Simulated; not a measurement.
This script drives the program through its Python package.

The script, `formation_laof.py`:
```python
'''Is LaOF bound against its elements, after relaxing cells and atoms.'''

from collections import Counter
import warnings

import dft
import numpy as np

PHASES = {
    'LaOF': (
        [(4.091, 0.0, 0.0), (0.0, 4.091, 0.0), (0.0, 0.0, 5.852)],
        [
            ('La', (0.0, 0.5, 0.778)),
            ('La', (0.5, 0.0, 0.222)),
            ('O', (0.0, 0.0, 0.5)),
            ('O', (0.5, 0.5, 0.5)),
            ('F', (0.0, 0.0, 0.0)),
            ('F', (0.5, 0.5, 0.0)),
        ],
    ),
    'La': (
        [(3.77, 0.0, 0.0), (-1.885, 3.26492, 0.0), (0.0, 0.0, 12.159)],
        [
            ('La', (0.0, 0.0, 0.0)),
            ('La', (0.0, 0.0, 0.5)),
            ('La', (1 / 3, 2 / 3, 0.75)),
            ('La', (2 / 3, 1 / 3, 0.25)),
        ],
    ),
    'O2': (
        [(9.0, 0.0, 0.0), (0.0, 9.5, 0.0), (0.0, 0.0, 10.0)],
        [
            ('O', (0.5, 0.5, 0.4385)),
            ('O', (0.5, 0.5, 0.5615)),
        ],
    ),
    'F2': (
        [(9.0, 0.0, 0.0), (0.0, 9.5, 0.0), (0.0, 0.0, 10.0)],
        [
            ('F', (0.5, 0.5, 0.429)),
            ('F', (0.5, 0.5, 0.571)),
        ],
    ),
}


def build(vectors, sites):
    crystal = dft.Crystal(lattice=dft.Lattice.of(vectors))
    for symbol, position in sites:
        crystal = crystal.atom(symbol, position)
    return crystal

POLARISED = {'O2'}

GASES = {'O2', 'F2'}


def compute(name, crystal):
    calc = (
        crystal.calculation()
        .functional('PBEsol')
        .basis(460)
        .kpoints(spacing=0.27)
        .occupations('fermi_dirac', width=0.05)
        .stress()
    )
    if name in POLARISED:
        calc = calc.spin('collinear')
    if name in GASES:
        return calc.kpoints(1, 1, 1).relax(force_tolerance=0.03, max_steps=60).run()
    calc = calc.relax(force_tolerance=0.03, max_steps=60, cell=True)
    return calc.run()


def counts(outcome):
    return Counter(site.symbol for site in outcome.lattice.sites)

def formation_energy(outcome, mu):
    n = counts(outcome)
    return (outcome.report['energy_sigma0_ev'] - sum(k * mu[element] for element, k in n.items())) / sum(n.values())


def volume_per_atom(outcome):
    return abs(np.linalg.det(outcome.lattice.cell_ang)) / len(outcome.lattice.sites)

warnings.simplefilter('ignore', dft.DeckWarning)

phases = {name: build(*cell) for name, cell in PHASES.items()}
phases['O2'] = phases['O2'].moments(O=1.0)

done = {}
for name, crystal in phases.items():
    done[name] = compute(name, crystal)
    print(f'{name}: {done[name].report["energy_sigma0_ev"]:.4f} eV, {len(done[name].lattice.sites)} atoms')

# chemical potentials of the elements at zero temperature
references = {'La': 'La', 'O': 'O2', 'F': 'F2'}
mu = {element: done[name].report['energy_sigma0_ev'] / len(done[name].lattice.sites) for element, name in references.items()}

target = done['LaOF']
heat = formation_energy(target, mu)
n = counts(target)
print('cell content:', dict(n), ' volume', round(volume_per_atom(target), 3), 'A^3/atom')
print('formation energy', round(heat, 4), 'eV/atom,', round(heat * sum(n.values()), 4), 'eV per cell')
print('bound against the elements' if heat < 0 else 'unbound against the elements')
# no correction for the overbinding of the gas molecule is applied
```

It is started by `python formation_laof.py`. How long does it take on 1 thread of Arm Neoverse V2 (shared host), and how much memory does it need?

It took about 98 s, with a peak of 0.81 GiB, for 4 runs of the engine.

```console
$ python formation_laof.py
LaOF: -15057.7526 eV, 6 atoms
La: -24645.1269 eV, 4 atoms
O2: -1116.5790 eV, 2 atoms
F2: -1595.2999 eV, 2 atoms
cell content: {<Element.LA: 'La'>: 2, <Element.O: 'O'>: 2, <Element.F: 'F'>: 2}  volume 15.725 A^3/atom
formation energy -3.885 eV/atom, -23.3103 eV per cell
bound against the elements
```

Absolute energies stand on the zero of these potentials, so only differences at equal settings mean something. The magnetic order follows from the starting moments and needn't be the lowest. For the metals among these phases the mesh is modest: differences between phases can be off by up to 40 meV an atom. The program warned that this SCF threshold is loose for forces or stresses. The cells come from databases of deposited and of computed structures, and not all need be stable phases. The compound is the structure given, not necessarily its lowest; energies are at zero temperature, with no correction for gases. Magnetic phases start from parallel moments and may not end in their lowest magnetic state. A semilocal functional's error on such energies is often 0.05 to 0.1 eV an atom, and 0.1 to 0.3 eV against gases such as O2 or F2. The script silences the warnings on its input, which a real study should read.

(Lines on the test bed's own set-up are left out of the output.)
